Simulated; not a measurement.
## How much do the gradients of La₃Ga₅SiO₁₄ depend on the method?

Cell: a Materials Project structure (computed, not necessarily an observed phase), atoms as given.

Space group P3 (No. 143); a = 8.2629, c = 5.1487 Å, γ = 120.00°.

| site | Wyckoff | site symmetry | x | y | z |
| --- | --- | --- | --- | --- | --- |
| La | 3d | 1 | 0.6579 | 0.7447 | 0.0046 |
| Ga4 | 3d | 1 | 0.6689 | 0.0972 | 0.4950 |
| Ga7 | 1c | 3.. | 0.6667 | 0.3333 | 0.9983 |
| Ga8 | 1b | 3.. | 0.3333 | 0.6667 | 0.4737 |
| Si | 1a | 3.. | 0.0000 | 0.0000 | 0.5427 |
| O10 | 1a | 3.. | 0.0000 | 0.0000 | 0.2262 |
| O11 | 1b | 3.. | 0.3333 | 0.6667 | 0.8267 |
| O12 | 3d | 1 | 0.3529 | 0.4781 | 0.3035 |
| O15 | 3d | 1 | 0.1921 | 0.1721 | 0.6767 |
| O18 | 3d | 1 | 0.5808 | 0.4720 | 0.7628 |
| O21 | 3d | 1 | 0.4444 | 0.1874 | 0.2348 |

One atom of each set is listed.

First run. Method: Kohn–Sham DFT, PBE, plane waves and PAW, scalar-relativistic, 420 eV cutoff, Γ-centred 3×3×5 k-points, Fermi–Dirac smearing 0.02 eV.

| site | V_zz (10²¹ V/m²) | η |
| --- | --- | --- |
| La | -12.72 | 0.27 |
| Ga4 | -9.89 | 0.61 |
| Ga7 | -2.07 | 0.00 |
| Ga8 | -5.29 | 0.00 |
| Si | -1.97 | 0.00 |
| O10 | 4.30 | 0.00 |
| O11 | 6.55 | 0.00 |
| O12 | 4.76 | 0.95 |
| O15 | 5.18 | 0.61 |
| O18 | 6.32 | 0.67 |
| O21 | 6.20 | 0.72 |

Second run. The same atoms and settings, except that the functional is r2SCAN and the cutoff is 500 eV.

Question: What does the second run give?

Answer: 

```tsv
site	V_zz	η	change of V_zz
La	-13.02	0.27	-0.30
Ga4	-10.25	0.60	-0.36
Ga7	-2.00	0.00	+0.07
Ga8	-5.56	0.00	-0.27
Si	-2.02	0.00	-0.05
O10	4.33	0.00	+0.03
O11	6.54	0.00	-0.01
O12	4.63	0.97	-0.13
O15	5.12	0.60	-0.06
O18	6.17	0.66	-0.15
O21	6.07	0.72	-0.13
```

The largest change of V_zz is on Ga4, from -9.89 to -10.25. In per cent, |V_zz| changes by +2 on La, -3 to +5 on Ga, +3 on Si, -3 to +1 on O (all sites that start above 0.5).

Without spin–orbit coupling (the program notes it for La) the gradients can shift by some per cent, and by up to a factor of two, as the program warns.
For the second run: At this cell the principal stresses reach 5 GPa in size with r2SCAN, which can matter for small gradients. The largest force is 0.6 eV/Å, so the atoms aren't at the calculated equilibrium and relaxing them would move these values.

Run times: of two timed runs behind this (inputs of 23 atoms), the shorter took 97 s of wall time and the longer 3.5 min, on one thread of Arm Neoverse V1. Launch command: `dft run input.yaml --threads 1 --pin off --max-ram 2560MiB --backend cpu --events-out ev --progress --plain --runs-dir out`. The hosts were shared, and the program was a development build.
